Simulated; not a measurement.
# YCuAs₂: pressure against volume

A database entry relaxed whole under r2SCAN (P4/nmm):

```xyz
8
Lattice="3.8842 0.0000 0.0000 0.0000 3.8842 0.0000 0.0000 0.0000 9.9241" Properties=species:S:1:pos:R:3 pbc="T T T"
Y     1.9421    0.0000    2.3397
Y     0.0000    1.9421    7.5845
Cu    0.0000    0.0000    4.9621
Cu    1.9421    1.9421    4.9621
As    0.0000    0.0000    0.0000
As    1.9421    1.9421    0.0000
As    0.0000    1.9421    3.4038
As    1.9421    0.0000    6.5203
```

The cell was scaled uniformly, its shape held, and the atoms relaxed at each volume with plane-wave PAW DFT (r2SCAN, 500 eV, 9×9×4 Γ-centred mesh, fermi-dirac occupations of width 0.100 eV; no spin, no spin-orbit coupling). One row is withheld.

| volume (Å³/atom) | energy over the lowest (meV/atom) | pressure (GPa) |
| --- | --- | --- |
| 17.593 | 22.1 | 6.82 |
| 17.967 | ? | ? |
| 18.341 | 2.1 | 2.01 |
| 18.716 | 0.0 | -0.04 |
| 19.090 | 2.4 | -1.88 |
| 19.464 | 8.9 | -3.53 |
| 19.839 | 19.2 | -5.03 |

Problem. Fit the pressures of the other rows to the third-order Birch-Murnaghan form.

Solution. With f = [(V₀/V)^(2/3) − 1]/2 and P = 3B₀f(1 + 2f)^(5/2)[1 + 3(B₀′ − 4)f/2], least squares gives V₀ = 18.71 Å³ an atom, B₀ = 97.2 GPa and B₀′ = 4.3; the rows miss the fit by less than 0.01 GPa. The slope of the energies differs from these pressures by 0.08 GPa, since they are taken to zero smearing while pressures follow the free energy.

Problem. What does the withheld row hold?

Solution. The fit gives 4.29 GPa at 17.967 Å³; the run gave 4.29 GPa and 9.3 meV an atom.

Caveats: the shape of the cell was held, so B₀ is an upper bound where the axes differ in stiffness; 0 K, fixed nuclei; the symmetry was kept, and this need not be the phase that is stable at 0 K; one mesh for all volumes; pressure is positive in compression.

Cost: 8 timed runs behind this (inputs of 8 atoms) took 2.6 to 3.2 min of wall time each (median 2.9 min), on 2 threads of Intel Xeon Platinum 8259CL (Skylake/Cascade Lake). Launch command: `dft run input.yaml --threads 2 --pin off --max-ram 5632MiB --backend cpu --events-out ev --progress --plain --runs-dir out`. The hosts were shared with other jobs. The program was a development build.
